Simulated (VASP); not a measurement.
**TaSeS: phonons with PBEsol**

TaSeS:

```
CELL_PARAMETERS angstrom
3.43333 0.00000 0.00000
-1.71666 2.97335 0.00000
0.00000 0.00000 6.39995
ATOMIC_POSITIONS crystal
Ta 0.00000 0.00000 0.01060
Se 0.66667 0.33333 0.74391
S 0.33333 0.66667 0.24549
```

The cell comes from a database or a generator and needn't be the stable form of this composition.

| Property | Result |
| --- | --- |
| Program | VASP 6.6.1 |
| Task | phonons |
| Functional | PBEsol |
| Potentials or basis | VASP PAW PBE potentials, release 64 (Ta_pv, Se, S) |
| Cutoff | 600 eV |
| k mesh | 10 × 10 × 4 |
| Occupations | gaussian, width 0.02 eV |
| Spin | no spin polarisation |
| Ladder | free |
| By perturbation theory | yes |
| Further INCAR settings | ALGO = Normal; EDIFF = 1e-08; IBRION = 8; NSW = 1 |

```json
{
 "Relaxed volume": "20.21 Å³/atom",
 "Relaxed cell": "a = 3.376 Å, b = 3.376 Å, c = 6.142 Å, α = 90.00°, β = 90.00°, γ = 120.00°",
 "Space group after relaxing (to 0.05 Å)": "P3m1 (No. 156)",
 "Electronic dielectric tensor (diagonal)": "88.12, 88.12, 8.28",
 "Born charges (mean of the diagonal)": "Ta +6.73; Se -2.95; S -3.78 e",
 "Highest phonon frequency at Γ, LO-TO splitting left out": "360 cm⁻¹"
}
```

Step by step:
```
step  energy change (eV)  largest force (eV/Å)  pressure (GPa)  volume (Å³)
   1              0.0000                0.4180           -4.18        65.33
   2              0.0617                1.2316            8.04        60.11
   3             -0.0300                0.1359           -0.22        63.36
   4             -0.0300                0.1476           -0.14        63.32
   5             -0.0322                0.1095           -0.10        63.05
   6             -0.0328                0.0830           -0.07        62.78
   7             -0.0328                0.0879           -0.07        62.82
   8             -0.0336                0.0654           -0.06        62.64
   9             -0.0336                0.1025           -0.06        62.56
  10             -0.0342                0.1001           -0.05        62.44
  11             -0.0358                0.0931           -0.01        62.07
  12             -0.0382                0.0884            0.10        61.35
  13             -0.0382                0.0862            0.49        59.89
  14             -0.0391                0.0938            0.30        60.62
  15             -0.0366                0.2417           -1.19        60.86
  16             -0.0394                0.0188           -0.07        60.68
  17             -0.0394                0.0389            0.07        60.59
  18             -0.0394                0.0079           -0.01        60.64
  19             -0.0394                0.0024            0.00        60.62
  20             -0.0394                0.0024            0.00        60.62
  21             -0.0394                0.0012           -0.02        60.62
  22             -0.0394                0.0012           -0.01        60.62
```

Final structure:
```
Ta Se S
1.0
     3.37594    0.00000    0.00000
    -1.68797    2.92365    0.00000
     0.00000    0.00000    6.14191
Ta Se S
1 1 1
Direct
  0.00000 0.00000 0.01054
  0.66667 0.33333 0.73410
  0.33333 0.66667 0.25536
```

Phonon frequencies in cm⁻¹ (negative: imaginary):
| q point | frequencies |
| --- | --- |
| (0.000, 0.000, 0.000) | 0 0 0 144 144 246 246 252 360 |

Electronic dielectric tensor:
```
88.12  0.00  0.00
 0.00 88.12  0.00
 0.00  0.00  8.28
```

Born effective charge tensors (e):
atom 1, Ta
```
10.15  0.00  0.00
 0.00 10.15  0.00
 0.00  0.00 -0.11
```
atom 2, Se
```
-4.55  0.00  0.00
 0.00 -4.55  0.00
 0.00  0.00  0.27
```
atom 3, S
```
-5.59  0.00  0.00
 0.00 -5.59  0.00
 0.00  0.00 -0.16
```

Run time: 15 min on 4 MPI ranks on Intel(R) Xeon(R) Platinum 8488C (Sapphire Rapids), with other jobs on the host, peak memory 0.72 GiB a rank.

Caveat: the PAW data sets were made with another functional, which shifts forces and pressure a little; this functional lacks dispersion, which binds the layers, so the pressure and a relaxed spacing across them are unreliable. Spin-orbit coupling is left out, which matters for the levels of Ta.
